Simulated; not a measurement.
**Cs₂PtI₆, a database entry at a rescaled volume**

```
CELL_PARAMETERS angstrom
0.00000 5.62837 5.62837
5.62837 0.00000 5.62837
5.62837 5.62837 0.00000
ATOMIC_POSITIONS crystal
I 0.23920 0.23920 0.76080
I 0.76080 0.76080 0.23920
I 0.76080 0.23920 0.23920
I 0.23920 0.76080 0.76080
I 0.23920 0.76080 0.23920
I 0.76080 0.23920 0.76080
Cs 0.25000 0.25000 0.25000
Cs 0.75000 0.75000 0.75000
Pt 0.00000 0.00000 0.00000
```

Method: r2SCAN, no spin polarisation; PAW, plane waves to 500 eV, 5×5×5 Γ-centred mesh, fermi-dirac occupations (width 0.1 eV), atoms fixed.

Are the atoms at rest?

Nearly at rest: the largest force is 0.001 eV/Å.

Is it stable against the elements?

-0.96 eV an atom against the elements' usual phases (free molecules for gases, crystals otherwise, with no correction for O₂ or N₂), so it is bound against them; other compounds may still compete. Relaxing would lower it.

Which element gives electrons and which takes them?

Bader charges in e: Cs +0.82, Pt +0.15, I -0.30. In the mean Cs gives up most and I takes most.

Describe some of the short contacts.

I–Pt at 2.69 Å: least valence density 0.48 e/Å³ and ELF 0.45 there. Cs–I at 3.98 Å: least valence density 0.05 e/Å³ and ELF 0.03 there, a closed-shell (ionic or weak) contact. Both are smooth PAW fields, read partly inside the augmentation spheres.

Is there a gap, and of what kind?

The gap is 0.54 eV, indirect (the least direct gap found is 0.58 eV).

Origin: a database entry at a rescaled volume. Caveats: no spin-orbit coupling, which can shift this gap by tenths of an eV.

The run behind this (9 atoms in its input) needed 2.5 min on one thread (processor not recorded). The program was a development build.
